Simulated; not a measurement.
A run of the program:

File input.yaml:

```yaml
crystal:
  lattice: { a: 2.4815337252, b: 2.5140084045, c: 2.5248026907, alpha: 60.1695386368, beta: 60.1824953225, gamma: 58.9717042044 }
  atoms:
    - { symbol: Fe, position: [0.0, 0.0, 0.0], spin: 3.0 }
kpoints:
  mp_grid: { grid: [13, 13, 13] }
scf:
  occupations: { method: gaussian, width: 0.1 }
hamiltonian:
  xc: lda
  pseudopotentials:
    kind: all_electron
    lapw: { basis_error: 0.001, small_component_spin: dirac_moment }
  hubbard:
    occupation_matrices:
      s0_up:
        matrix:
          - [0.98, 0.0, 0.0, 0.0, 0.0]
          - [0.0, 0.98, 0.0, 0.0, 0.0]
          - [0.0, 0.0, 0.98, 0.0, 0.0]
          - [0.0, 0.0, 0.0, 0.98, 0.0]
          - [0.0, 0.0, 0.0, 0.0, 0.98]
      s0_down:
        matrix:
          - [0.025311, 0.002414, -0.050201, -0.029054, 0.041233]
          - [0.002414, 0.021097, -0.022821, -0.013208, 0.018744]
          - [-0.050201, -0.022821, 0.494519, 0.274633, -0.389751]
          - [-0.029054, -0.013208, 0.274633, 0.178946, -0.225572]
          - [0.041233, 0.018744, -0.389751, -0.225572, 0.340126]
    sites:
      - { site: 0, l: d, u_eff: 4, starting_ns: [{ spin: up, occupation_matrix: s0_up }, { spin: down, occupation_matrix: s0_down }] }
    ns_hold: { iters: 10 }
    double_counting: fll
    projectors: ortho-atomic
magnetization:
  spin_polarized: true
output:
  forces: true
  stress: true
  eigenvalues: true
  dos: { projected: false, de: 0.2, e_range: [-14, 6] }
  hubbard: {}
```

Potentials or basis: all-electron LAPW, Dirac moment of small components.

The run is started by

```bash
$ dft run input.yaml --threads 2 --pin off --max-ram 6144MiB --backend cpu --events-out ev --progress --plain --runs-dir out
```

Hardware: 2 threads of Intel(R) Xeon(R) 6975P-C (Granite Rapids) (shared host).

Problem. Estimate the wall time of this run.

Solution. It took 3.9 min on 2 threads of Intel(R) Xeon(R) 6975P-C (Granite Rapids), on a shared host, peak memory 1.5 GiB. Counts: scf iterations 44, plane waves 137, k points 1099, bands 14.
